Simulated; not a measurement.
**TaAs₂**

Method: PBE, scalar-relativistic; no spin polarisation; PAW, 420 eV, Γ-centred 10×10×4 mesh, 0.05 eV Gaussian smearing. The datasets are the program's generated set soft_2.

```
CELL_PARAMETERS angstrom
4.71825 -1.70961 0.00685
4.71825 1.70961 0.00685
-3.89321 0.00000 6.80219
ATOMIC_POSITIONS crystal
As 0.14041 0.14041 0.52760
As 0.85959 0.85959 0.47240
As 0.59455 0.59455 0.89266
As 0.40545 0.40545 0.10734
Ta 0.84310 0.84310 0.80459
Ta 0.15690 0.15690 0.19541
```

The chain of runs began from a structure of the Materials Project database, expanded in volume; all values here are this work's own. Such entries can be computed or ordered models and not known phases.

The cell is relaxed to zero pressure at this level.

The cell has space group C2/m (read at 0.01 Å). In it the stress is 0.01, 0.00, 0.01, 0.00, -0.01, 0.00 GPa and the largest force component 0.001 eV/Å. Each change below starts from this cell, without further relaxation. Stress is in GPa, positive in compression, in the order xx, yy, zz, yz, xz, xy; energies are counted from the cell above and are free energies with the smearing's entropy, which match forces and stress in a metal.

One atom was moved along a Cartesian axis, and these forces appeared. Which atom, and about how far?
| atom | Fx (eV/Å) | Fy | Fz |
| --- | --- | --- | --- |
| As1 | 0.000 | 0.040 | 0.002 |
| As2 | 0.005 | 0.175 | 0.017 |
| As3 | 0.001 | 0.166 | -0.014 |
| As4 | -0.012 | 0.179 | -0.007 |
| Ta5 | -0.001 | 0.079 | -0.004 |
| Ta6 | 0.005 | -0.639 | 0.006 |

Atom 6 (Ta) is moved by 0.05 Å along y; the energy changes by 16.0 meV per cell.

One atom was moved along a Cartesian axis, and these forces appeared. Which atom, and about how far?
```tsv
atom	Fx (eV/Å)	Fy	Fz
As1	-0.631	0.000	1.132
As2	0.663	0.000	1.230
As3	-0.155	0.000	0.615
As4	-0.066	0.000	0.326
Ta5	0.139	0.000	0.613
Ta6	0.051	0.000	-3.916
```

Atom 6 (Ta) is moved by 0.20 Å along z; the energy changes by 383.9 meV per cell.

What stress follows from an engineering strain of 1 % in xy, atoms carried along?

0.03, 0.02, 0.01, -0.18, -0.01, -0.96 GPa; the energy changes by 3.3 meV per cell.
```
atom  Fx (eV/Å)      Fy      Fz
 As1      0.000   0.036  -0.001
 As2      0.000  -0.036   0.001
 As3      0.001  -0.038   0.001
 As4     -0.001   0.038  -0.001
 Ta5     -0.003   0.011  -0.001
 Ta6      0.003  -0.011   0.001
```
The change of the stress over the strain gives a clamped-atom stiffness of about 96 GPa for this component.
In a harmonic crystal the energy would rise by V(½Cε² − σ₀ε), with σ₀ the stress of the unstrained cell, = 3.3 meV, which matches.

What stress follows from an engineering strain of 1 % in xz, atoms carried along?

0.04, -0.18, 0.18, 0.00, -1.12, 0.00 GPa; the energy changes by 3.9 meV per cell.
| atom | Fx (eV/Å) | Fy | Fz |
| --- | --- | --- | --- |
| As1 | -0.019 | 0.000 | 0.068 |
| As2 | 0.019 | 0.000 | -0.068 |
| As3 | 0.005 | 0.000 | -0.032 |
| As4 | -0.005 | 0.000 | 0.032 |
| Ta5 | 0.011 | 0.000 | 0.017 |
| Ta6 | -0.011 | 0.000 | -0.017 |
The change of the stress over the strain gives a clamped-atom stiffness of about 111 GPa for this component.
In a harmonic crystal the energy would rise by V(½Cε² − σ₀ε), with σ₀ the stress of the unstrained cell, = 3.9 meV, which matches.

All atoms and the cell are disturbed at random:
```
CELL_PARAMETERS angstrom
4.71059 -1.74544 0.03562
4.69663 1.70696 0.04392
-3.83365 0.03241 6.79018
ATOMIC_POSITIONS crystal
As 0.14953 0.14277 0.52580
As 0.87850 0.83370 0.47383
As 0.59028 0.59496 0.89081
As 0.39437 0.42925 0.11177
Ta 0.85052 0.84609 0.81705
Ta 0.13679 0.15323 0.18074
```
Give the energy change, the stress and the forces.

301.1 meV per cell; stress 1.33, -0.20, 1.58, -1.09, -0.89, 1.47 GPa.
```tsv
atom	Fx (eV/Å)	Fy	Fz
As1	-0.382	-0.069	0.306
As2	0.139	0.460	-0.267
As3	0.233	0.091	-0.228
As4	-1.185	-0.578	0.112
Ta5	-0.221	0.308	-1.777
Ta6	1.415	-0.211	1.853
```

All atoms and the cell are disturbed at random:
```xyz
6
Lattice="4.6355 -1.6965 -0.0485 4.6287 1.6777 -0.0652 -3.9141 -0.0254 6.9325" Properties=species:S:1:pos:R:3 pbc="T T T"
As   -0.7285   -0.0268    3.6187
As    6.1003   -0.0505    3.1898
As    2.0404   -0.0198    6.1274
As    3.3164   -0.0442    0.6990
Ta    4.6429   -0.0015    5.4701
Ta    0.6788    0.0101    1.3516
```
Give the energy change, the stress and the forces.

137.7 meV per cell; stress 6.02, 3.71, -0.65, 1.65, 2.82, 0.50 GPa.
| atom | Fx (eV/Å) | Fy | Fz |
| --- | --- | --- | --- |
| As1 | -0.436 | 0.113 | 0.020 |
| As2 | 0.265 | 0.290 | 0.135 |
| As3 | -0.563 | 0.045 | 0.148 |
| As4 | 0.123 | 0.457 | -0.120 |
| Ta5 | 0.507 | -0.528 | 0.252 |
| Ta6 | 0.104 | -0.376 | -0.435 |

These numbers lack spin–orbit coupling.

Run times: 7 timed runs behind this (PBE single point; inputs of 6 atoms) needed 7.9 to 54 s of wall time each (median 20 s), on 4 threads of Arm Neoverse V2. Launch command: `dft run input.yaml --threads 4 --pin off --max-ram 7168MiB --backend cpu --events-out ev --progress --plain --runs-dir out`. The hosts were shared, and the program was a development build.
